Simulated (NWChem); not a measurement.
# BAs (Cm) in NWChem: convergence with cutoff

Aim: find how far cutoff must go before the results for BAs settle, at PBE. This setting moves, with any that are tied to it; all else stays.

Program: NWChem 7.3.0. These are calculated values, not measurements. Logs are shortened: lines on timing, memory, paths and dates and some standing lists are left out, and cuts for length are marked.

## 1. The cell of the first run

The typed cell holds 2 atoms: a = 3.378 Å, b = 3.378 Å, c = 3.378 Å, α = 60.00°, β = 60.00°, γ = 60.00°.

The cell isn't the ideal one: atoms moved at random.

## 2. With cutoff 12 Ha

Contents of bas.nw:

```
start bas
title "BAs converge"
memory 1800 mb
geometry units angstrom nocenter noautosym noautoz print
  system crystal
    lattice_vectors
         0.0000000000    2.3885000000    2.3885000000
         2.3885000000    0.0000000000    2.3885000000
         2.3885000000    2.3885000000    0.0000000000
  end
  As -0.2503770000 -0.2504140000 -0.2683030000
  B   0.0033120000 -0.0222670000 -0.0148580000
end
nwpw
  simulation_cell
    ngrid 16 16 16
  end
  xc pbe96
  cutoff 12.0
  ewald_ncut 8
  ewald_rcut 3.0
  pseudopotentials
    As library TM
    B library TM
  end
  monkhorst-pack 3 3 3
  smear 0.0018375 fermi orbitals 5
  scf pulay alpha 0.5 iterations 5 outer_iterations 1
  loop 10 10
  tolerances 1e-08 1e-08
end
set includestress .true.
task band gradient
```

Potentials or basis: NWChem's TM library (Troullier-Martins).

The run is started by

```bash
$ nwchem bas.nw > bas.out
```

bas.out:

```text
Northwest Computational Chemistry Package (NWChem) 7.3.0
             --------------------------------------------------------

                                NWChem Input Module
                                -------------------

                                   BAs converge
                                   ------------

                             Geometry "geometry" -> ""
                             -------------------------

 Output coordinates in angstroms (scale by  1.889725989 to convert to a.u.)

  No.       Tag          Charge          X              Y              Z
 ---- ---------------- ---------- -------------- -------------- --------------
    1 As                  33.0000     3.53804445     3.53813282     3.58086070
    2 B                    5.0000     4.68832694     2.36092238     2.34322598

      Lattice Parameters
      ------------------

      lattice vectors in angstroms (scale by  1.889725989 to convert to a.u.)

      a1=<   0.000   2.389   2.389 >
      a2=<   2.389   0.000   2.389 >
      a3=<   2.389   2.389   0.000 >
      a=       3.378 b=      3.378 c=       3.378
      alpha=  60.000 beta=  60.000 gamma=  60.000
      omega=    27.3

      reciprocal lattice vectors in a.u.

      b1=<  -0.696   0.696   0.696 >
      b2=<   0.696  -0.696   0.696 >
      b3=<   0.696   0.696  -0.696 >

      Atomic Mass
      -----------

      As                74.921600
      B                 11.009310

 ==============================================================================
                                internuclear distances
 ------------------------------------------------------------------------------
       center one      |      center two      | atomic units |  angstroms
 ------------------------------------------------------------------------------
    2 B                |   1 As               |     3.89151  |     2.05930
 ------------------------------------------------------------------------------
                         number of included internuclear distances:          1
 ==============================================================================

          **********************************************************
[... 12 lines left out ...]
          **********************************************************
          ================ input data ========================
 Generating 1d pseudopotential for As

 Generated formatted_filename: ./As.cpp
 Generating 1d pseudopotential for B

 Generated formatted_filename: ./B.cpp
 random planewave guess, initial psi:bas.movecs
-   spin, nalpha, nbeta: 1    9    0

 input psi filename:./bas.movecs

 options:
      boundary conditions  = periodic    (version3)
      electron spin        = restricted
      exchange-correlation = PBE96 (White and Bird) parameterization

 elements involved in the cluster:
[... 30 lines left out ...]
                  b2=<   0.696  -0.696   0.696 >
                  b3=<   0.696   0.696  -0.696 >
      lattice:    a=       6.383 b=      6.383 c=       6.383
                  alpha=  60.000 beta=  60.000 gamma=  60.000
                  omega=       183.9

      Ewald summation: cut radius=    3.00  and  8
                       Madelung Wigner-Seitz=    1.79174723 (alpha=    2.88828212 rs= 3.52780477)

 brillouin zone:
      number of zone points:    14 (reduced from 14 zone points without symmetry)
      weight=   0.074  ks=<   0.333   0.333   0.333 >, k=<   0.232   0.232   0.232>
      weight=   0.074  ks=<  -0.000   0.333   0.333 >, k=<   0.464   0.000   0.000>
      weight=   0.074  ks=<  -0.333   0.333   0.333 >, k=<   0.696  -0.232  -0.232>
      weight=   0.074  ks=<   0.333  -0.000   0.333 >, k=<   0.000   0.464   0.000>
      [... further points ...]

 computational grids:
      density     cutoff= 24.000  fft=  16x  16x  16(     1037 waves     1037 per task)
      wavefnc   1 cutoff= 12.000  fft=  16x  16x  16(      359 waves      359 per task)
      wavefnc   2 cutoff= 12.000  fft=  16x  16x  16(      355 waves      355 per task)
      wavefnc   3 cutoff= 12.000  fft=  16x  16x  16(      375 waves      375 per task)
      [... further points ...]

[... 8 lines left out ...]
      scf algorithm        = Johnson-Pulay mixing (15 histories)
      scf mixing type      = density
      scf mixing parameter = 0.5000
      Kerker damping       = 0.0000

[... 8 lines left out ...]
    iter.           Energy         DeltaE       DeltaRho        DeltaV
    ---------------------------------------------------------------------
       1   -0.1030834139E+02   -0.32273E+01    0.51604E-01    0.51604E-01
       2   -0.1064974427E+02   -0.34140E+00    0.13410E-01    0.75525E-02
       3   -0.1066737226E+02   -0.17628E-01    0.50205E-03    0.31114E-03
       4   -0.1066801441E+02   -0.64214E-03    0.13749E-03    0.43889E-04
       5   -0.1066810333E+02   -0.88921E-04    0.73018E-05    0.25392E-05
       6   -0.1066811181E+02   -0.84806E-05    0.68685E-06    0.35261E-06
       7   -0.1066811328E+02   -0.14734E-05    0.10238E-06    0.55675E-07
       8   -0.1066811361E+02   -0.32516E-06    0.61538E-09    0.30594E-09
       9   -0.1066811361E+02   -0.33024E-08    0.48271E-10    0.14499E-10
    - Writing fractional density.
      Filename:./bas.rho
  *** tolerance ok.    iteration terminated.

          =============  summary of results  =================

 number of electrons: spin up=    4.00000  down=    4.00000 (real space)

 total     energy    :  -0.1066811361E+02 (   -0.53341E+01/ion)
 total orbital energy:   0.6270018575E+00
 hartree   energy    :   0.6555949402E+00
 exc-corr  energy    :  -0.4445404640E+01
 ion-ion   energy    :  -0.9964355522E+01 (   -0.49822E+01/ion)
 smearing  energy    :  -0.7395468075E-05

 K.S. kinetic energy :   0.4142300052E+01
 K.S. V_l  energy    :  -0.1474097816E+01
 K.S. V_nl energy    :   0.4178604027E+00
 K.S. V_Hart energy  :   0.1311189880E+01
 K.S. V_xc energy    :  -0.3770242351E+01
 K.S. V_so energy    :   0.0000000000E+00
 Virial Coefficient  :  -0.8486323635E+00

 Fermi energy =     0.3419942E+00 (   9.306eV)

 Brillouin zone point:      1
    weight=  0.074074
    k     =<   0.333   0.333   0.333> . <b1,b2,b3>
          =<   0.232   0.232   0.232>
[... 43 lines left out ...]
 orbital energies:
     0.6494321E+00 (  17.672eV) occ=0.000
     0.4217922E+00 (  11.478eV) occ=0.000
     0.3542645E+00 (   9.640eV) occ=0.001
     0.1941906E+00 (   5.284eV) occ=1.000
     0.1899117E+00 (   5.168eV) occ=1.000
     0.9648874E-01 (   2.626eV) occ=1.000
    -0.1634635E+00 (  -4.448eV) occ=1.000

 [... further points or orbitals ...]
 Total BAND energy   :  -0.1066811361E+02

 Total PSPW energy (charge correction - E + 0.5*q**2*mandelung/rs) :  -0.1066811361E+02

========================
= Gradient calculation =
========================

Translation force removed: (   -0.01105    0.00310   -0.01082)

          =============  Ion Gradients =================
 Ion Forces:
        1 As   (   -0.00380    0.00107   -0.00373 )
        2 B    (    0.02589   -0.00731    0.02539 )
        C.O.M. (    0.00000   -0.00000    0.00000 )
          ===============================================
          |F|       =   0.373865E-01
          |F|/nion  =   0.186933E-01
          max|Fatom|=   0.369893E-01 (   1.902eV/Angstrom)

 Generated formatted_stress_filename: ./As.cpp2

 Generated formatted_stress_filename: ./B.cpp2

======================
= Stress calculation =
======================

          ============= total gradient ==============
      S =  (   -0.00612    0.00655    0.00414 )
           (    0.00523   -0.00726    0.00527 )
           (    0.00411    0.00657   -0.00614 )
          ===================================================
          |S|      = 0.17408E-01

       dE/da     =     0.00660
       dE/db     =     0.00928
       dE/dc     =     0.00666
       dE/dalpha =     0.02842
       dE/dbeta  =     0.01954
       dE/dgamma =     0.02831

 output psi filename:./bas.movecs
```

Wall time 20 s (1 thread of AMD EPYC 7R43 (Zen 3), shared host); peak memory 0.09 GiB.

What came out:

* Free energy: -290.2944 eV
* Pressure: -7.7 GPa
* Largest force: 1.091 eV/Å
* Band gap on the k mesh: 0.57 eV, indirect (least direct gap 2.37 eV)

## 3. With cutoff 18 Ha

bas.nw, as its differences from that of step 2:

```diff
@@ -15,6 +15,6 @@
   simulation_cell
-    ngrid 16 16 16
+    ngrid 20 20 20
   end
   xc pbe96
-  cutoff 12.0
+  cutoff 18.0
   ewald_ncut 8
```

Potentials or basis: NWChem's TM library (Troullier-Martins).

The run is started by

```bash
$ nwchem bas.nw > bas.out
```

Run time: 34 s. Hardware: 1 thread of AMD EPYC 7R43 (Zen 3), shared host; peak memory 0.1 GiB.

What came out:

```
Free energy            : -290.6301 eV
Pressure               : -4.9 GPa
Largest force          : 1.069 eV/Å
Band gap on the k mesh : 0.62 eV, indirect (least direct gap 2.39 eV)
```

## 4. With cutoff 24 Ha

bas.nw, as its differences from that of step 3:

```diff
@@ -15,6 +15,6 @@
   simulation_cell
-    ngrid 20 20 20
+    ngrid 24 24 24
   end
   xc pbe96
-  cutoff 18.0
+  cutoff 24.0
   ewald_ncut 8
```

The run is started by

```bash
$ nwchem bas.nw > bas.out
```

Run time: 54 s. Hardware: 1 thread of AMD EPYC 7R43 (Zen 3), shared host; peak memory 0.13 GiB.

What came out:

```
Free energy            : -290.7510 eV
Pressure               : -2.2 GPa
Largest force          : 1.143 eV/Å
Band gap on the k mesh : 0.63 eV, indirect (least direct gap 2.39 eV)
```

## 5. With cutoff 30 Ha

bas.nw, as its differences from that of step 4:

```diff
@@ -18,3 +18,3 @@
   xc pbe96
-  cutoff 24.0
+  cutoff 30.0
   ewald_ncut 8
```

The run is started by

```bash
$ nwchem bas.nw > bas.out
```

It took 63 s on 1 thread of AMD EPYC 7R43 (Zen 3), shared host; peak memory 0.13 GiB.

Results:

| Quantity | Value |
| --- | --- |
| Free energy | -290.7129 eV |
| Pressure | -2.4 GPa |
| Largest force | 1.095 eV/Å |
| Band gap on the k mesh | 0.62 eV, indirect (least direct gap 2.39 eV) |

## 6. With cutoff 36 Ha

bas.nw, as its differences from that of step 5:

```diff
@@ -15,6 +15,6 @@
   simulation_cell
-    ngrid 24 24 24
+    ngrid 30 30 30
   end
   xc pbe96
-  cutoff 30.0
+  cutoff 36.0
   ewald_ncut 8
```

Potentials or basis: NWChem's TM library (Troullier-Martins).

The run is started by

```bash
$ nwchem bas.nw > bas.out
```

Run time: 1.9 min. Hardware: 1 thread of AMD EPYC 7R43 (Zen 3), shared host; peak memory 0.17 GiB.

What came out:

| Property | Result |
| --- | --- |
| Free energy | -290.7164 eV |
| Pressure | -2.9 GPa |
| Largest force | 1.091 eV/Å |
| Band gap on the k mesh | 0.62 eV, indirect (least direct gap 2.39 eV) |

## 7. With cutoff 44 Ha

bas.nw, as its differences from that of step 6:

```diff
@@ -18,3 +18,3 @@
   xc pbe96
-  cutoff 36.0
+  cutoff 44.0
   ewald_ncut 8
```

The run is started by

```bash
$ nwchem bas.nw > bas.out
```

Wall time 2.1 min (1 thread of AMD EPYC 7R43 (Zen 3), shared host); peak memory 0.17 GiB.

Results:

```yaml
Free_energy: -290.7289 eV
Pressure: -3.2 GPa
Largest_force: 1.080 eV/Å
Band_gap_on_the_k_mesh: 0.62 eV, indirect (least direct gap 2.39 eV)
```

## 8. With cutoff 54 Ha

bas.nw, as its differences from that of step 7:

```diff
@@ -15,6 +15,6 @@
   simulation_cell
-    ngrid 30 30 30
+    ngrid 32 32 32
   end
   xc pbe96
-  cutoff 44.0
+  cutoff 54.0
   ewald_ncut 8
```

The run is started by

```bash
$ nwchem bas.nw > bas.out
```

It took 3.2 min on 1 thread of AMD EPYC 7R43 (Zen 3), shared host; peak memory 0.2 GiB.

What came out:

```
Free energy            : -290.7387 eV
Pressure               : -2.4 GPa
Largest force          : 1.085 eV/Å
Band gap on the k mesh : 0.62 eV, indirect (least direct gap 2.39 eV)
```

## 9. With cutoff 64 Ha

bas.nw, as its differences from that of step 8:

```diff
@@ -15,6 +15,6 @@
   simulation_cell
-    ngrid 32 32 32
+    ngrid 36 36 36
   end
   xc pbe96
-  cutoff 54.0
+  cutoff 64.0
   ewald_ncut 8
```

Potentials or basis: NWChem's TM library (Troullier-Martins).

The run is started by

```bash
$ nwchem bas.nw > bas.out
```

It took 4.3 min on 1 thread of AMD EPYC 7R43 (Zen 3), shared host; peak memory 0.26 GiB.

Results:

```
Free energy            : -290.7319 eV
Pressure               : -2.9 GPa
Largest force          : 1.091 eV/Å
Band gap on the k mesh : 0.62 eV, indirect (least direct gap 2.39 eV)
```

## 10. The series at a glance

```
cutoff  energy less the tightest run, at zero smearing (meV/atom)  pressure (GPa)  largest force (eV/Å)  gap on the mesh (eV)  SCF cycles  CPU time (s)  peak memory (GiB)
 12 Ha                                                     218.82           -7.67                 1.091                 0.569           9            20               0.09
 18 Ha                                                      50.92           -4.91                 1.069                 0.622          10            34                0.1
 24 Ha                                                      -9.55           -2.24                 1.143                 0.633          13            54               0.13
 30 Ha                                                       9.51           -2.36                 1.095                 0.619          16            62               0.13
 36 Ha                                                       7.75           -2.85                 1.091                 0.619          19           110               0.17
 44 Ha                                                       1.50           -3.23                 1.080                 0.617          22           130               0.17
 54 Ha                                                      -3.40           -2.39                 1.085                 0.617          33           190                0.2
 64 Ha                                                       0.00           -2.85                 1.091                 0.615          32           260               0.26
```

Against the tightest run, the gap on the mesh stays within 0.01 eV from 30 Ha on. Not settled before the last step: the energy (to 1 meV/atom), the pressure (to 0.1 GPa), the largest force (to 0.005 eV/Å). The tightest run that finished is the yardstick and may itself not be fully converged.

Caveats: all runs use coarse meshes; potentials of this library can shift pressures by several GPa and gaps by up to half an eV, enough to turn an indirect gap into a direct one; an odd mesh through Γ misses points on the zone boundary, where band edges often lie.
